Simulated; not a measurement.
# Rb2ThF6, a database entry at a rescaled volume

```
CELL_PARAMETERS angstrom
3.43491 5.94944 0.00000
-3.43491 5.94944 0.00000
0.00000 0.00000 3.84109
ATOMIC_POSITIONS crystal
F 0.22000 0.78000 0.50000
F 0.78000 0.00000 0.50000
F 0.00000 0.22000 0.50000
Rb 0.33330 0.33340 0.50000
Rb 0.66670 0.66660 0.50000
F 0.64000 0.36000 0.00000
F 0.36000 0.00000 0.00000
F 0.00000 0.64000 0.00000
Th 0.00000 0.00000 0.00000
```

Method: PBE, no spin polarisation; PAW, plane waves to 420 eV, 5×5×7 Γ-centred mesh, methfessel-paxton occupations (width 0.0668 eV), atoms fixed.

Forces: The largest is on F6 (and as large on other atoms): 1.24 eV/Å, components (1.24, 0.00, 0.00). It makes 0° with the line to a nearest neighbour, Th9 at 2.47 Å, pointing towards it.
Formation energy: -3.54 eV an atom against the elements' usual phases (free molecules for gases, crystals otherwise, with no correction for O₂ or N₂), so it is bound against them; other compounds may still compete. Relaxing would lower it.
Charges: Bader charges in e: Rb +0.90, Th +2.94, F -0.79. In the mean Th gives up most and F takes most.
Electronic structure: The gap is 5.54 eV, indirect (the least direct gap found is 5.62 eV). A semilocal functional usually gives too small a gap.
Band edges: Within 0.7 eV of the edges, the states project mainly on F p (95 %) below the gap and on Th f (93 %) above it.

Origin: a database entry at a rescaled volume. Caveats: no spin-orbit coupling, which can shift this gap by tenths of an eV.

The run behind this (9 atoms in its input) took 81 s of wall time on one thread (processor not recorded). The program was a development build.
